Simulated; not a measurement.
# NaCl: Ni on a Na site

Theory: DFT PBE, scalar-relativistic, plane waves, PAW. (420 eV cutoff, 2×2×2 k-mesh, shifted by half a step, Gaussian smearing of 0.01 eV, collinear spin)

Host crystal, relaxed:

```yaml
crystal:
  lattice:
    - [0.00000, 2.84620, 2.84620]
    - [2.84620, 0.00000, 2.84620]
    - [2.84620, 2.84620, 0.00000]
  atoms:
    - { symbol: Na, position: [0.00000, 0.00000, 0.00000] }
    - { symbol: Cl, position: [0.50000, 0.50000, 0.50000] }
```

Supercell of 32 atoms, rows in host cell vectors: 1 -3 1; -3 1 1; 1 1 -3. Atoms relax at the host's cell, keeping the symmetry that the supercell leaves at the site. The cell is small, so energies carry finite-size errors of tenths of an eV. The host's Kohn–Sham gap is 5.00 eV. Atoms are taken from and returned to the elements' standard states. Charged cells are corrected for image charges with the computed static dielectric tensor (mean 6.5) and aligned with the host's potential at far atoms (alignment terms reach 0.13 eV; the program doubts the alignment in some charges, where it is up to 0.13 eV). No band-filling term is added, and the Fermi level counts from the host's valence band top.

Starting moments were lost in some runs.

Defect: Ni on a Na site set at (0.000, 0.000, 0.000) of the host cell. Before relaxation its nearest neighbours are 6 Cl at 2.85 Å.

| charge | E_f at the valence band top (eV) | over the neutral state (eV) | moment (μB) | largest move (Å) | atoms near the site |
| --- | --- | --- | --- | --- | --- |
| +1 | 1.44 | -2.98 | 2.00 | 0.36 | 6 Cl at 2.49 Å |
| 0 | 4.42 | 0.00 | 1.00 | 0.18 | 6 Cl at 2.67 Å |
| -1 | 9.74 | 5.33 | 0.09 | 0.08 | 6 Cl at 2.77 Å |

Among the charges computed the stable one is +1 at the valence band top, changing to 0 at 2.98 eV. In charge -1 the extra carrier would gain by moving to a band edge of the host, so it isn't bound in the gap. In charge 0 the cell has partly filled bands: a level of the defect may be part filled, the carrier may sit in the host's bands, or levels may cross between the k points, so transitions that involve it are doubtful. Fractional moments come from partly filled bands of the small cell.

Cost: 7 of the runs behind this needed 2.2 to 73 s of wall time each (median 17 s), on 1 to 4 threads of Arm Neoverse V2 (where recorded). Among them: PBE single point, 4.4 s on 4 threads; PBE relaxation (3 runs), 51 to 73 s each on 4 threads. Launch command of the longest: `dft run input.yaml --threads 4 --pin off --max-ram 6144MiB --backend cpu --events-out ev --progress --plain --runs-dir out`. This isn't a like-for-like benchmark. Some machines were shared, so the times are rough. The program was a development build.
